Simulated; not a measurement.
Calculated electric field gradients for Li6Ti2O7

The cell is a computed structure from the Materials Project (it need not be an observed phase), atoms as given.

Space group P4_2nm (No. 102); a = 10.0888, c = 2.9632 Å.

| site | Wyckoff | site symmetry | x | y | z |
| --- | --- | --- | --- | --- | --- |
| Li1 | 8d | 1 | 0.3002 | 0.1079 | 0.0318 |
| Li2 | 4c | ..m | 0.0851 | 0.0851 | 0.5353 |
| Ti | 4c | ..m | 0.8471 | 0.1529 | 0.0481 |
| O17 | 2a | 2.mm | 0.0000 | 0.0000 | 0.0352 |
| O18 | 8d | 1 | 0.7555 | 0.0532 | 0.5301 |
| O20 | 4c | ..m | 0.2183 | 0.2183 | 0.5318 |

One atom of each set is listed.

Computed with an electronic-structure code: DFT, PBE, plane waves and PAW, scalar-relativistic, 420 eV cutoff, Γ-centred 3×3×8 k-points, Fermi–Dirac smearing 0.02 eV.

V_zz is the principal component of the electric field gradient with the largest magnitude, η = (V_xx − V_yy)/V_zz and C_Q = eQV_zz/h.

Li-6: I = 1, Q = -0.8080 mb; ⁴⁹Ti: I = 7/2, Q = 247.0 mb; O-17: I = 5/2, Q = -25.58 mb. Quadrupole moments are those of Pyykkö's year-2017 table.

```json
{"site": "Li1", "atoms": "8", "first shell": "5 O at 2.03–2.27 Å", "V_xx, V_yy, V_zz (10²¹ V/m²)": "-0.058, -0.094, 0.15", "η": "0.24", "C_Q (MHz)": "-0.003"}
{"site": "Li2", "atoms": "4", "first shell": "5 O at 1.90–2.13 Å", "V_xx, V_yy, V_zz (10²¹ V/m²)": "0.021, 0.10, -0.13", "η": "0.67", "C_Q (MHz)": "0.002"}
{"site": "Ti", "atoms": "4", "first shell": "6 O at 1.84–2.18 Å", "V_xx, V_yy, V_zz (10²¹ V/m²)": "0.091, 1.62, -1.71", "η": "0.89", "C_Q (MHz)": "-10.2"}
{"site": "O17", "atoms": "2", "first shell": "4 Li at 1.92 Å, 2 Ti at 2.18 Å", "V_xx, V_yy, V_zz (10²¹ V/m²)": "-0.22, -2.77, 2.99", "η": "0.86", "C_Q (MHz)": "-1.85"}
{"site": "O18", "atoms": "8", "first shell": "2 Ti at 1.98–2.05 Å, 4 Li at 2.10–2.27 Å", "V_xx, V_yy, V_zz (10²¹ V/m²)": "0.87, 1.57, -2.44", "η": "0.29", "C_Q (MHz)": "1.51"}
{"site": "O20", "atoms": "4", "first shell": "1 Ti at 1.84 Å, 5 Li at 1.90–2.03 Å", "V_xx, V_yy, V_zz (10²¹ V/m²)": "0.11, 0.16, -0.28", "η": "0.18", "C_Q (MHz)": "0.172"}
```

At O20 V_zz points along its one bond to Ti (within 8°).

The largest force is 0.3 eV/Å, so the atoms aren't at the calculated equilibrium and relaxing them would move these values. With these PAW files V_zz is typically within 2 to 3 % of all-electron values, but misses above 10 % occur on Li.

Hardware: 1 thread of AMD EPYC 7R13 Processor (Zen 3) (x86_64; 16 cores open to the job, memory cap 2.5 GiB, no GPU), a shared host with a load of 0.3 a core. Wall time 69 s, CPU time 68 s, peak memory 0.89 GiB.
